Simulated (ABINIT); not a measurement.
Runs of ABINIT 10.8.3 (patched build) on Ba2IrO4. It takes space group I4/mmm (No. 139, tetragonal). Conventional cell: a = 4.033 Å, b = 4.033 Å, c = 13.437 Å, α = 90.00°, β = 90.00°, γ = 90.00°. Around Ir (site symmetry 4/mmm) lie 6 O at 2.02 to 2.07 Å. Ba (site symmetry 4mm) is surrounded by 9 O at 2.70 to 2.85 Å. O (site symmetry mmm) has 2 Ir at 2.02 Å as nearest neighbours. O (site symmetry 4mm) is surrounded by 1 Ir at 2.07 Å. The cell is a database's computed one.

```csv
level,potentials or basis,k mesh,gap on the mesh (eV),pressure (GPa),largest force (eV/Å)
PBEsol,JTH PAW PBE v2.0,4 × 4 × 4,none,(c),(b)
LDA,JTH PAW LDA v2.0,5 × 5 × 5,none,(a),0.45
PBEsol,JTH PAW PBE v2.0,5 × 5 × 5,none,-4.1,0.22
LDA,JTH PAW LDA v2.0,4 × 4 × 4,none,-8.3,0.31
```

Alike in all rows: task single point; no spin polarisation; cell as given; cutoff (eV) 626; smearing fermi-dirac 0.05 eV; the mesh is coarse, so values aren't converged.

Q: Fill in the values left out.

A: (a) -8.5; (b) 0.09; (c) -4.0.

Caveats: all runs use coarse meshes; this set's barium file shifts pressures by 1.5 GPa and gaps by 0.1 eV against other sets; an odd number of electrons without spin polarisation forces a metal; a magnetic or distorted state may lie lower; the atomic spheres overlap; the PAW data sets were made with another functional, which shifts forces and pressure a little (some runs).

A k mesh can miss the band edges, and the runs leave out spin-orbit coupling on Ba, Ir.

A gap of «none» marks a metal or a gap under the smearing width.

Runs at the PBE level aren't shown here.

Wall time of the runs with 7 atoms in the input: LDA single point (2 runs), 2.5 to 4 min each; PBEsol single point (2 runs), 2.9 to 4.2 min each. They ran on one thread of Arm Neoverse V2. Launch command: `abinit run.abi > log 2>&1`. The times give a sense of scale, and aren't a controlled comparison. The hosts were shared with other jobs.
